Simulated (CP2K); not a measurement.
ScAs:

```xyz
2
Lattice="3.8636 0.0000 0.0000 1.9318 3.3460 0.0000 1.9318 1.1153 3.1546" Properties=species:S:1:pos:R:3 pbc="T T T"
As    3.8636    2.2307    1.5773
Sc    0.0000    0.0000    0.0000
```

Program: CP2K 2026.2. Alike in all runs: task single point; no spin polarisation; cell as given; k mesh 8 × 8 × 8.

Q: Order these runs on this cell by their pressure, lowest first.
A. level LDA; potentials or basis GTH_POTENTIALS As GTH-PADE-q5, Sc GTH-PADE-q11; TZVP-MOLOPT-PBE-GTH basis; smearing gaussian 0.1 eV
B. level PBE; potentials or basis POTENTIAL_UZH As GTH-PBE-q5, Sc GTH-PBE-q11; TZVP-MOLOPT-PBE-GTH basis; smearing gaussian 0.02 eV
C. level RPBE; potentials or basis POTENTIAL_UZH As GTH-PBE-q5, Sc GTH-PBE-q11; TZVP-MOLOPT-PBE-GTH basis; smearing gaussian 0.1 eV

A: A (-5.2 GPa), B (1.2 GPa), C (3.1 GPa).

Caveats: the basis of atomic orbitals isn't converged, which shifts pressures, moduli and gaps; the potentials were made for another functional, which shifts forces and pressure (some runs).

Wall-clock times with 2 atoms in the input: RPBE single point, 67 s; PBE single point, 70 s; LDA single point, 76 s. They ran on one thread of AMD EPYC 7R43 (Zen 3). Launch command: `OMP_NUM_THREADS=1 cp2k.psmp -i scas_scf.inp -o scas_scf.out`. Each time covers all that its run computed. The hosts were shared, so the times are rough.
